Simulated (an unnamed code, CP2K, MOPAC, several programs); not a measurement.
Energy against volume for Ba2MgWO6 (started from an entry of an open crystallographic database), at fixed shape and fractional coordinates, computed by several methods (PBE and r2SCAN, where shown, with plane waves in the unnamed code); the cell shown is that of r2SCAN. With free coordinates or axes held, a curve is too stiff, and on another method's shape its minimum isn't the method's own volume. Space group Fm-3m (No. 225), cubic; conventional cell a = 8.113 Å, 13.35 Å³ an atom. Ba is surrounded by 12 O at 2.87 Å; Mg is surrounded by 6 O at 2.13 Å; W is surrounded by 6 O at 1.93 Å; O is surrounded by 1 W at 1.93 Å and 1 Mg at 2.13 Å and 4 Ba at 2.87 Å. (Simulation; spin polarisation is off.) Energies count from each curve's lowest point; fits are third-order Birch-Murnaghan.

```
Ba Mg W O
1.0
     0.00000    4.05646    4.05646
     4.05646    0.00000    4.05646
     4.05646    4.05646    0.00000
Ba Mg W O
2 1 1 6
Direct
  0.25000 0.25000 0.25000
  0.75000 0.75000 0.75000
  0.00000 0.00000 0.00000
  0.50000 0.50000 0.50000
  0.73802 0.26198 0.26198
  0.26198 0.73802 0.26198
  0.26198 0.73802 0.73802
  0.73802 0.26198 0.73802
  0.26198 0.26198 0.73802
  0.73802 0.73802 0.26198
```

PBE/SZV (CP2K), on the shape of the cell shown:

| V (Å³/atom) | E (meV/atom) |
| --- | --- |
| 11.748 | 465.14 |
| 12.549 | 235.90 |
| 13.350 | 98.05 |
| 14.151 | 24.73 |
| 14.952 | 0.00 |

The lowest point is an end point, so the minimum isn't bracketed.

Q: r2SCAN, on the shape of its own relaxed cell, gives

| V (Å³/atom) | E (meV/atom) |
| --- | --- |
| 12.549 | 29.35 |
| 12.949 | 6.93 |
| 13.350 | 0.00 |
| 13.750 | 6.23 |
| 14.151 | 23.59 |

What equilibrium volume and bulk modulus follow?

A: V₀ = 13.35 Å³ an atom and B₀ = 175 GPa.

PM7 (MOPAC), on the shape of the cell shown, as a cluster of 40 atoms at the zone centre:

| V (Å³/atom) | E (meV/atom) |
| --- | --- |
| 11.748 | 492.75 |
| 12.549 | 182.96 |
| 13.350 | 27.70 |
| 14.151 | 0.00 |
| 14.952 | 50.47 |

The points scatter about a smooth fit, so no fit is quoted.

light PBE (260 eV, its own mesh), on the shape of the cell shown:
```tsv
V (Å³/atom)	E (meV/atom)
12.282	91.04
12.816	65.19
13.350	69.82
13.884	0.00
14.418	57.79
14.952	120.00
```
The points scatter about a smooth fit, as a low cutoff and a light mesh can make them, so no fit is quoted.

PBE/DZVP (CP2K), on the shape of the cell shown:
```
V (Å³/atom)  E (meV/atom)
     11.748        176.65
     12.549         50.57
     13.350          0.00
     14.151          1.47
     14.952         41.93
```
V₀ = 13.70 Å³ an atom and B₀ = 156 GPa.

Wall times, where recorded: PBE single point in the unnamed code (6 runs, 10 atoms), 0.75 to 1.2 s each on 2 threads; r2SCAN single point in the unnamed code (5 runs, 10 atoms), 5.2 to 5.7 s each on 2 threads. They ran on Arm Neoverse V1. The hosts were shared, so the times are rough. The unnamed code was a development build.
